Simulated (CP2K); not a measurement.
# Si (Fd-3m) in CP2K: further runs, part 3 of 3

CP2K 2026.2. Earlier steps stand in the parts before.

## 6. Relaxation of cell and atoms, PBE+D3(BJ)

Contents of si_vcrelax.inp:

```
&GLOBAL
  PROJECT si_vcrelax
  RUN_TYPE CELL_OPT
  PRINT_LEVEL LOW
&END GLOBAL
&FORCE_EVAL
  METHOD QS
  STRESS_TENSOR ANALYTICAL
  &DFT
    BASIS_SET_FILE_NAME BASIS_MOLOPT_UZH
    POTENTIAL_FILE_NAME POTENTIAL_UZH
    &MGRID
      CUTOFF 450
      REL_CUTOFF 60
      NGRIDS 5
    &END MGRID
    &QS
      METHOD GPW
      EPS_DEFAULT 1.0E-10
      EXTRAPOLATION USE_PREV_P
    &END QS
    &KPOINTS
      SCHEME MONKHORST-PACK 8 8 8
      GAMMA_CENTERED T
    &END KPOINTS
    &SCF
      SCF_GUESS ATOMIC
      EPS_SCF 1.0E-6
      MAX_SCF 100
      ADDED_MOS 10
      CHOLESKY OFF
      EPS_EIGVAL 1.0E-7
      &DIAGONALIZATION ON
        ALGORITHM STANDARD
      &END DIAGONALIZATION
      &MIXING ON
        METHOD BROYDEN_MIXING
        ALPHA 0.4
        BETA 1.5
        NBUFFER 8
      &END MIXING
      &SMEAR ON
        METHOD FERMI_DIRAC
        ELECTRONIC_TEMPERATURE [K] 580.226
      &END SMEAR
    &END SCF
    &XC
      &XC_FUNCTIONAL PBE
      &END XC_FUNCTIONAL
      &VDW_POTENTIAL
        POTENTIAL_TYPE PAIR_POTENTIAL
        &PAIR_POTENTIAL
          TYPE DFTD3(BJ)
          REFERENCE_FUNCTIONAL PBE
          PARAMETER_FILE_NAME dftd3.dat
          R_CUTOFF 20
          D3_REFERENCE_CODE T
        &END PAIR_POTENTIAL
      &END VDW_POTENTIAL
    &END XC
    &PRINT
      &KPOINTS ON
      &END KPOINTS
      &MULLIKEN ON
        &EACH
          CELL_OPT 0
        &END EACH
        ADD_LAST NUMERIC
      &END MULLIKEN
      &MO ON
        ENERGIES T
        OCCUPATION_NUMBERS T
        &EACH
          QS_SCF 0
          CELL_OPT 0
        &END EACH
        ADD_LAST NUMERIC
      &END MO
    &END PRINT
  &END DFT
  &SUBSYS
    &CELL
      ABC 3.8492788627 3.8492788628 3.8492788627
      ALPHA_BETA_GAMMA 59.9999999993 59.9999999992 59.9999999997
      PERIODIC XYZ
    &END CELL
    &COORD
      SCALED
      Si  0.5000000000 0.5000000000 0.5000000000
      Si  0.7500000000 0.7500000000 0.7500000000
    &END COORD
    &KIND Si
      BASIS_SET TZVP-MOLOPT-PBE-GTH-q4
      POTENTIAL GTH-PBE-q4
    &END KIND
    &PRINT
      &ATOMIC_COORDINATES ON
      &END ATOMIC_COORDINATES
      &CELL ON
      &END CELL
    &END PRINT
  &END SUBSYS
  &PRINT
    &FORCES ON
    &END FORCES
    &STRESS_TENSOR ON
    &END STRESS_TENSOR
  &END PRINT
&END FORCE_EVAL
&MOTION
  &CELL_OPT
    OPTIMIZER BFGS
    MAX_ITER 40
    MAX_FORCE [eV*angstrom^-1] 0.03
    RMS_FORCE [eV*angstrom^-1] 0.03
    MAX_DR 1.0E-2
    RMS_DR 1.0E-2
    EXTERNAL_PRESSURE [bar] 0.0
    PRESSURE_TOLERANCE [bar] 500
    KEEP_SPACE_GROUP T
  &END CELL_OPT
  &PRINT
    &TRAJECTORY ON
    &END TRAJECTORY
    &CELL ON
    &END CELL
    &FORCES ON
    &END FORCES
    &STRESS ON
    &END STRESS
    &RESTART OFF
    &END RESTART
    &RESTART_HISTORY OFF
    &END RESTART_HISTORY
  &END PRINT
&END MOTION
```

Potentials or basis: POTENTIAL_UZH Si GTH-PBE-q4; TZVP-MOLOPT-PBE-GTH basis.

On the command line:

```
OMP_NUM_THREADS=1 cp2k.psmp -i si_vcrelax.inp -o si_vcrelax.out
```

si_vcrelax.out:

```text

 CP2K| version string:                                       CP2K version 2026.2
 CP2K| Input file name                                            si_vcrelax.inp

 GLOBAL| Force Environment number                                              1
 GLOBAL| Basis set file name                                    BASIS_MOLOPT_UZH
 GLOBAL| Potential file name                                       POTENTIAL_UZH
 GLOBAL| MM Potential file name                                     MM_POTENTIAL
 GLOBAL| Coordinate file name                                      __STD_INPUT__
 GLOBAL| Method name                                                        CP2K
 GLOBAL| Project name                                                 si_vcrelax
 GLOBAL| Run type                                                       CELL_OPT
 GLOBAL| FFT library                                                       FFTW3
 GLOBAL| Diagonalization library                                       ScaLAPACK
[... 5 lines left out ...]
 GLOBAL| Total number of message passing processes                             1
 GLOBAL| Number of threads for this process                                    1
 GLOBAL| CPU model name                          Intel(R) Xeon(R) Platinum 8488C

 CELL| Volume [angstrom^3]:                                            40.329527
 CELL| Vector a [angstrom]:       3.849     0.000     0.000   |a| =     3.849279
 CELL| Vector b [angstrom]:       1.925     3.334     0.000   |b| =     3.849279
 CELL| Vector c [angstrom]:       1.925     1.111     3.143   |c| =     3.849279
 CELL| Angle (b,c), alpha [degree]:                                    60.000000
 CELL| Angle (a,c), beta  [degree]:                                    60.000000
[... 632 lines left out ...]
 write_final_structure: Optimization converged, writing CIF file gladly:
  si_vcrelax-FINAL-1_3.cif

 write_final_structure: Done!

                    Reevaluating energy at the minimum

 CELL| Volume [angstrom^3]:                                            39.754004
 CELL| Vector a [angstrom]:       3.835     0.000     0.000   |a| =     3.834881
 CELL| Vector b [angstrom]:       1.925     3.317     0.000   |b| =     3.834889
 CELL| Vector c [angstrom]:       1.925     1.111     3.125   |c| =     3.834893
 CELL| Angle (b,c), alpha [degree]:                                    59.834342
 CELL| Angle (a,c), beta  [degree]:                                    59.875859
 CELL| Angle (a,b), gamma [degree]:                                    59.875824
 CELL| Numerically orthorhombic:                                              NO
 CELL| Periodicity                                                           XYZ
[... 310 lines left out ...]
 MO|      4               0.086994               2.367219               2.000000
 MO|      5               0.291868               7.942127               0.000000
 MO|      6               0.366860               9.982760               0.000000
 MO|      7               0.399856              10.880637               0.000000
 MO|      8               0.487056              13.253475               0.000000
 MO|      9               0.523594              14.247709               0.000000
 MO|     10               0.631998              17.197541               0.000000
 MO|     11               0.715115              19.459256               0.000000
 MO|     12               0.816520              22.218634               0.000000
 MO|     13               0.847376              23.058271               0.000000
 MO|     14               0.894281              24.334617               0.000000
 MO| Sum:                                                               8.000000
 MO| E(Fermi):            0.208609 a.u.          5.676546 eV
 MO| Band gap:            0.204874 a.u.          5.574907 eV

 [... the levels of further k-points ...]

 !-----------------------------------------------------------------------------!
                     Mulliken Population Analysis

 #  Atom  Element  Kind  Atomic population                           Net charge
       1     Si       1          4.000000                             -0.000000
       2     Si       1          4.000000                              0.000000
 # Total charge                              8.000000                 -0.000000

 !-----------------------------------------------------------------------------!

 ENERGY| Total FORCE_EVAL ( QS ) energy [hartree]             -7.894027849968377
```

What came out:

```yaml
Free_energy: -214.8074 eV
Relaxed_volume: 19.88 Å³/atom
Relaxed_cell: a = 3.835 Å, b = 3.835 Å, c = 3.835 Å, α = 59.83°, β = 59.88°, γ = 59.88°
Space_group_after_relaxing_to_0.05_Å: Fd-3m (No. 227)
Energy_gained_by_relaxing: 1.1 meV/atom
Ionic_steps: 5
Pressure_after_relaxing: 0.0 GPa
Band_gap_on_the_k_mesh: 0.69 eV, indirect (least direct gap 2.53 eV)
```

The path:
```tsv
step	energy change (eV)	largest force (eV/Å)	volume (Å³)
1	0.0000	0.0000	40.33
2	-0.0003	0.0020	40.30
3	-0.0021	0.0368	39.74
4	-0.0021	0.0356	39.75
5	-0.0021	0.0356	39.75
```

Final structure:
```cif
data_structure
_symmetry_space_group_name_H-M 'P 1'
_symmetry_Int_Tables_number 1
_cell_length_a 3.8349
_cell_length_b 3.8349
_cell_length_c 3.8349
_cell_angle_alpha 59.834
_cell_angle_beta 59.876
_cell_angle_gamma 59.876
_cell_volume 39.75
loop_
_atom_site_label
_atom_site_type_symbol
_atom_site_fract_x
_atom_site_fract_y
_atom_site_fract_z
_atom_site_occupancy
Si1 Si 0.50000 0.50000 0.50000 1
Si2 Si 0.75000 0.75000 0.75000 1
```

Caveat: the basis of atomic orbitals isn't converged, which shifts pressures, moduli and gaps; the run breaks the cell's symmetry a little.

## 7. Summary

```csv
task,level,cell,smearing,k points reduced by the point group,NGRIDS,EXTRAPOLATION,D3 from the s-dftd3 library (D3_REFERENCE_CODE),optimiser,gap on the mesh (eV),pressure (GPa)
single point,PBE,as given,gaussian 0.025 eV,yes,5,-,-,-,0.72,1.2
single point,PBE,as given,gaussian 0.026 eV,yes,4,-,-,-,0.72,1.2
single point,PBE,as given,gaussian 0.027 eV,yes,4,-,-,-,0.72,1.2
single point,PBE,as given,gaussian 0.028 eV,yes,5,-,-,-,0.72,1.2
relaxation of cell and atoms,PBE+D3(BJ),relaxed,fermi-dirac 0.05 eV,-,5,USE_PREV_P,yes,BFGS,0.69,0.0
```

Alike in all rows: potentials or basis POTENTIAL_UZH Si GTH-PBE-q4; TZVP-MOLOPT-PBE-GTH basis; no spin polarisation; k mesh 8 × 8 × 8.

Caveats: the basis of atomic orbitals isn't converged, which shifts pressures, moduli and gaps; the run breaks the cell's symmetry a little (some runs).

Absolute energies hang on the potentials; compare differences alone.
